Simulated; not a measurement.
## Epitaxial strain in Ti3AlC: moduli and critical thickness

Theory: DFT PBE, scalar-relativistic, plane waves, PAW. Settings: 420 eV cutoff, 8×8×8 k-mesh, Gaussian smearing of 0.10 eV, no spin polarisation.

The relaxed crystal:

```
CELL_PARAMETERS angstrom
4.17888 0.00000 0.00000
0.00000 4.17888 0.00000
0.00000 0.00000 4.17888
ATOMIC_POSITIONS crystal
Ti 0.50000 0.50000 0.00000
Ti 0.50000 0.00000 0.50000
Ti 0.00000 0.50000 0.50000
Al 0.00000 0.00000 0.00000
C 0.50000 0.50000 0.50000
```

The a-b plane is strained alike in both directions, as on a substrate, while c and the atoms relax within the symmetry that the strain leaves. Stress is positive in compression; energies are free energies at the smearing used, per atom. In a metal the modulus and the response of c depend on the k mesh and the smearing, and in simple metals such as Al they can be off by tens of per cent.

```tsv
strain (%)	c (Å)	σ in plane (GPa)	ΔE (meV/atom)
-3.0	4.2383	12.44	32.20
-2.0	4.2166	7.95	13.94
-1.0	4.1971	3.80	3.39
+0.0	4.1789	0.00	0.00
+1.0	4.1614	-3.43	3.18
+2.0	4.1442	-6.51	12.39
+3.0	4.1268	-9.24	27.00
```

Question: Get the biaxial modulus twice, from the stresses and from the energies of the innermost pair.

Answer: From stress: M = −Δσ/Δε = (3.80 − (-3.43)) / 0.020 = 362 GPa. Two in-plane directions each store σε/2, so the energy density is Mε²: M = (mean ΔE)/(V ε²) = 3.29 meV / (14.595 Å³ × 0.010²) × 0.16022 GPa Å³/meV = 361 GPa. The two agree.

Question: How well does Mε², with M from the stresses, predict the outermost points?

Answer: 29.7 meV predicted against 32.2 computed at -3.0 %; 29.7 meV predicted against 27.0 computed at +3.0 %. Compression costs more than stretching, the usual sign of bonds that stiffen as they shorten.

Question: How does c respond, and up to what thickness can a film with 1 % or 2 % misfit stay coherent on a thick substrate?

Answer: c answers with ε_c = −0.43 ε. In an isotropic solid that ratio is 2ν/(1 − ν), so ν = r/(2 + r) = 0.18. A film of thickness h stores Mε²h per area, 36.2 mJ/m² per nm at 1 %. The Matthews–Blakeslee balance for pure edge misfit dislocations, h = b/(8πf(1 + ν)) × (ln(h/b) + 1), with b taken as the in-plane vector a = 4.18 Å, solved by iteration, gives 4.9 nm at f = 1 % and 1.7 nm at 2 %. This is an isotropic estimate in which the moduli cancel; the real Burgers vector, glide system, anisotropy and slow kinetics can shift it by a factor of a few, mostly upward.

Wall time of the runs with 5 atoms in the input, where recorded: PBE single point, 4.1 s on one thread of Intel Xeon at 2.7 GHz; PBE cell relaxation (6 runs), 35 to 37 s each on one thread of Arm Neoverse V2. Launch command: `dft run input.yaml --threads 1 --pin off --max-ram 2560MiB --backend cpu --events-out ev --progress --plain --runs-dir out`. Each time covers all that its run computed. The hosts were shared, so the times are rough. The program was a development build.
